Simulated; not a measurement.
Crystal: EuF2.

```
Eu F
1.0
     0.00000    2.89800    2.89800
     2.89800    0.00000    2.89800
     2.89800    2.89800    0.00000
Eu F
1 2
Direct
  0.00000 0.00000 0.00000
  0.75000 0.75000 0.75000
  0.25000 0.25000 0.25000
```

Base run:

```yaml
Program: an electronic-structure code
Functional: PBEsol
Potentials_or_basis: built-in PAW
Cutoff: "420 eV (not typed: the program's choice for these potentials)"
k_mesh: 8 × 8 × 8
Occupations: fermi-dirac, width 0.05 eV
Spin: no spin polarisation
```

Its results: band gap on the k mesh none (metal or under the smearing width); pressure -5.6 GPa.

Problem. The run is repeated on the same cell with these changes: spin from no spin polarisation to collinear spin, random start. What comes out?

Solution. Band gap on the k mesh none (metal or under the smearing width); pressure -1.3 GPa; net moment 7.00 μB per cell; site moments Eu +6.71; F +0.00 μB.

Caveats: without U or exact exchange the f levels are misplaced, which can close gaps and shift moments and volumes; the PAW data sets come from PBE, with cores solved anew for the run's functional, which leaves a small shift of forces and pressure; an odd number of electrons without spin polarisation forces a metal (some runs); a magnetic or distorted state may lie lower (some runs); spin-orbit coupling is left out, which moves the levels of the heavy elements (some runs); a cell with one magnetic atom can't hold antiferromagnetic order, which such compounds often take (some runs).

Cost: of two timed runs behind this (PBEsol single point; inputs of 3 atoms), the shorter took 1.2 s of wall time and the longer 3.2 s, on 2 threads of Arm Neoverse V2. Launch command: `dft run input.yaml --threads 2 --pin off --max-ram 5632MiB --backend cpu --events-out ev --progress --plain --runs-dir out`. The hosts were shared, and the program was a development build.
